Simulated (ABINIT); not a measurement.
The system is HgS.

```
Hg S
1.0
     0.00000    2.92585    2.92585
     2.92585    0.00000    2.92585
     2.92585    2.92585    0.00000
Hg S
1 1
Direct
  0.00000 0.00000 0.00000
  0.75000 0.75000 0.75000
```

Measurements of this composition are mostly on another form, of space group No. 152.

Base run:

```yaml
Program: ABINIT 10.8.3 (patched build)
Functional: BP86
Potentials_or_basis: JTH PAW PBE v2.0
Cutoff: 544 eV
k_mesh: 8 × 8 × 8
Occupations: fermi-dirac, width 0.05 eV
Spin: no spin polarisation
```

Its results: band gap on the k mesh none (metal or under the smearing width); pressure 4.7 GPa.

Q: After a change of settings the same cell gave: band gap on the k mesh none (metal or under the smearing width); pressure 4.3 GPa. Which change was it?
A. functional from BP86 to LDA-Teter; potentials or basis from JTH PAW PBE v2.0 to PseudoDojo NC SR LDA v0.4.1 standard; cutoff from 544 eV to 816 eV; valence electrons from 18 to 26
B. functional from BP86 to PBE
C. functional from BP86 to LDA-PZ; potentials or basis from JTH PAW PBE v2.0 to PseudoDojo NC SR LDA v0.4.1 standard; cutoff from 544 eV to 816 eV; valence electrons from 18 to 26
D. functional from BP86 to revPBE; potentials or basis from JTH PAW PBE v2.0 to PseudoDojo NC SR PBE v0.4.1 standard; cutoff from 544 eV to 898 eV; valence electrons from 18 to 26

A: B.

Caveats: spin-orbit coupling is left out, which moves the levels of the heavy elements; the PAW data sets were made with another functional, which shifts forces and pressure a little (some runs).

Cost: 10 timed runs behind this (inputs of 2 atoms) took 88 s to 4.6 min of wall time each (median 2.6 min), on one thread of Arm Neoverse V1. Among them: PBE band structure, 1.7 min; RPBE band structure, 1.9 min; BP86 band structure, 2.4 min; LDA-PZ band structure, 2.8 min; LDA-Teter band structure, 3.5 min; revPBE band structure, 4.6 min. Launch command: `abinit run.abi > log 2>&1`. Each time covers all that its run computed. The hosts were shared, so the times are rough.
